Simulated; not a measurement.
CaF2: how strain makes field gradients

```yaml
crystal:
  lattice:
    - [0.00000, 2.73125, 2.73125]
    - [2.73125, 0.00000, 2.73125]
    - [2.73125, 2.73125, 0.00000]
  atoms:
    - { symbol: Ca, position: [0.00000, 0.00000, 0.00000] }
    - { symbol: F, position: [0.25000, 0.25000, 0.25000] }
    - { symbol: F, position: [0.75000, 0.75000, 0.75000] }
```

Atom numbers follow the list: Ca1, F2, F3.

The cell is COD entry 5000222, as deposited and not checked against the literature; nothing was relaxed.

Computed with DFT, PBEsol, all-electron PAW with datasets made for the crystal, scalar-relativistic.

Numerical set-up: a Γ-centred 8×8×8 k mesh, Fermi–Dirac smearing of 0.02 eV, cutoff 300 eV (chosen by the program for this cell), no spin polarisation.

The strain is applied along the Cartesian axes of the cell as listed (the other components stay zero). Fractional coordinates are held (clamped ions).

The columns are Cartesian components of the electric field gradient at the nuclei, in 10²¹ V/m².

Only quantities that a quadratic follows smoothly over the whole series are listed; rougher ones are left out.

```csv
εzz,Vzz at Ca1,Vzz at F2
-0.0100,0.15,-0.22
0.0000,0.00,0.00
0.0200,-0.28,0.43
0.0300,-0.42,0.64
```

(1) Fit the series and give the gradient–strain slopes.

(2) One run, at εzz = 0.0100, is withheld. Predict its row.

Answers

(1) Least-squares fits y = p0 + p1 x + p2 x² to the rows give Vzz at Ca1: p1 = -14.5, p2 = 17; Vzz at F2: p1 = 21.8, p2 = -17. The slopes p1 are in 10²¹ V/m² per unit strain, for clamped ions.

(2) The fits give -0.14, 0.22; the run gave -0.14, 0.22.

Cost: 4 timed runs behind this (inputs of 3 atoms) needed 6.5 to 8.2 s of wall time each, on one thread of Arm Neoverse V1. Launch command: `dft run input.yaml --threads 1 --pin off --max-ram 6144MiB --backend cpu --events-out ev --progress --plain --runs-dir out`. The hosts were shared, so the times are rough. The program was a development build.
